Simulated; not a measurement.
## BaAg$_{2}$S$_{2}$: computed DOS

```
CELL_PARAMETERS angstrom
4.38600 0.00000 0.00000
-2.19300 3.79839 0.00000
0.00000 0.00000 7.19400
ATOMIC_POSITIONS crystal
Ba 0.00000 0.00000 0.00000
Ag 0.33333 0.66667 0.62250
Ag 0.66667 0.33333 0.37750
S 0.33333 0.66667 0.25290
S 0.66667 0.33333 0.74710
```

The cell is COD entry 1509711, as deposited and not checked against the literature; nothing was relaxed.

No spin–orbit coupling, which matters for the heavy atoms here.

Method: DFT, PBE, all-electron LAPW, scalar-relativistic.

The runs use a Γ-centred 6×6×3 k mesh, Fermi–Dirac smearing of 0.02 eV, basis error target 1 meV/atom, no spin polarisation.

States per eV and cell, averaged over 0.6 eV, from -4.5 to 5.5 eV, with energies (bin centres) from the valence-band top; empty bins are left out. The partial columns, the largest 5 alone, are projections on Löwdin-orthogonalised atomic shells (those that the program's projection atoms carry: the occupied ones and, for some elements, an empty d or f shell; other empty shells have no column), summed over atoms of an element. Weights on diffuse s and p shells depend on that basis and aren't pure angular character.

```tsv
E (eV)	total	Ag 4d	S 3p	Ag 5s	Ba 6s	S 3s
-4.3	8.16	4.44	2.78	0.66	0.10	0.05
-3.7	14.80	10.43	3.63	0.38	0.08	0.10
-3.1	7.00	6.09	0.69	0.07	0.04	0.03
-2.5	7.46	6.25	0.89	0.16	0.01	0.04
-1.9	3.77	1.69	1.63	0.20	0.04	0.03
-1.3	5.12	1.74	2.89	0.08	0.06	0.04
-0.7	5.57	1.76	3.41	0.03	0.05	0.03
-0.1	1.44	0.41	0.96	0.00	0.00	0.00
1.1	0.01	0.00	0.00	0.00	0.00	0.00
1.7	0.16	0.00	0.03	0.06	0.03	0.03
2.3	0.95	0.01	0.17	0.33	0.08	0.10
2.9	3.68	0.07	0.45	0.94	0.10	0.12
3.5	2.78	0.02	0.38	0.86	0.07	0.08
4.1	3.68	0.03	0.26	0.55	0.15	0.04
4.7	3.35	0.03	0.25	0.76	0.21	0.03
5.3	3.74	0.02	0.14	0.20	0.28	0.03
```

(1) Which of the resolved shells contributes most in the top eV of the valence band?

(2) Where is the centre of the filled Ag 4d states between -14 eV and the top of the filled states?

## Answers

(1) S 3p, with 62 % of all states there; Ag 4d follows with 31 %.

(2) -3.07 eV from the valence-band top.

Run time: the run behind this (5 atoms in its input) took 17 s (wall time) on 2 threads (processor not recorded). The program was a development build.
